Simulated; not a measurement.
HBr on the (100) surface of TaN, space group P-6m2 (No. 187) (top face towards +c; held atoms: 1, 2, 3, 4, 5, 6, 7, 8, 9, 10, 11, 12), one molecule per 33.7 Å². Starting structure (upright, lowest atom H over a top Ta site; the molecule's atoms stand last):

```
CELL_PARAMETERS angstrom
5.76159 0.00000 0.00000
0.00000 5.85703 0.00000
0.00000 0.00000 25.44672
ATOMIC_POSITIONS crystal
N 0.00000 0.75000 0.31438
N 0.00000 0.25000 0.31438
N 0.50000 0.75000 0.31438
N 0.50000 0.25000 0.31438
Ta 0.25000 0.00000 0.34760
Ta 0.25000 0.50000 0.34760
Ta 0.75000 0.00000 0.34760
Ta 0.75000 0.50000 0.34760
N 0.00000 0.50000 0.41405
N 0.00000 0.00000 0.41405
N 0.50000 0.50000 0.41405
N 0.50000 0.00000 0.41405
Ta 0.25000 0.75000 0.44849
Ta 0.25000 0.25000 0.44849
Ta 0.75000 0.75000 0.44849
Ta 0.75000 0.25000 0.44849
N 0.00000 0.25000 0.51487
N 0.00000 0.75000 0.51487
N 0.50000 0.25000 0.51487
N 0.50000 0.75000 0.51487
Ta 0.25000 0.50000 0.54885
Ta 0.25000 0.00000 0.54885
Ta 0.75000 0.50000 0.54885
Ta 0.75000 0.00000 0.54885
Br 0.25000 0.50000 0.70796
H 0.25000 0.50000 0.64788
```

The calculation used DFT PBE+D3(BJ), scalar-relativistic, plane waves, PAW. Cutoff 420 eV; k points 3×3×1 on the computed 26-atom cell (Γ-centred); Gaussian smearing, width 0.10 eV; no spin polarisation. A dipole correction removes the field between periodic images along c.

E_ads is per molecule, from the clean relaxed slab and the free relaxed molecule; negative means bound; no zero-point or thermal terms, forces under 0.04 eV/Å, and the free molecule is spin-polarised where open-shell. Heights count from the highest slab atom.

**Question.** How strongly does it adsorb?

**Answer.** -0.23 eV.

**Question.** Does the molecule survive, and how close does it come to the surface?

**Answer.** It stays whole. Its lowest atom lies 2.62 Å over the highest slab atom; shortest contacts H–Ta 2.66 Å.

**Question.** How do the dipole along +c and the top face's work function change?

**Answer.** The dipole changes by -0.126 e·Å a cell, the work function by +0.68 eV.

Each end is the local minimum that its start leads to. The pieces were run without spin polarisation.

The reference crystal is a form of TaN, which isn't its usual structure.

Wall-clock times, where recorded: PBE+D3(BJ) single point (3 runs, 2 to 26 atoms), 0.74 to 7 s each; PBE+D3(BJ) cell relaxation (2 atoms), 9.6 s; PBE+D3(BJ) relaxation (4 runs, 2 to 26 atoms), 13 s to 3.7 min each. They ran on 4 threads of various AMD EPYC and Intel Xeon processors. Launch command of the longest: `dft run input.yaml --threads 4 --pin off --max-ram 10240MiB --backend cpu --events-out ev --progress --plain --runs-dir out`. This isn't a like-for-like benchmark. The hosts were shared, and the program was a development build.
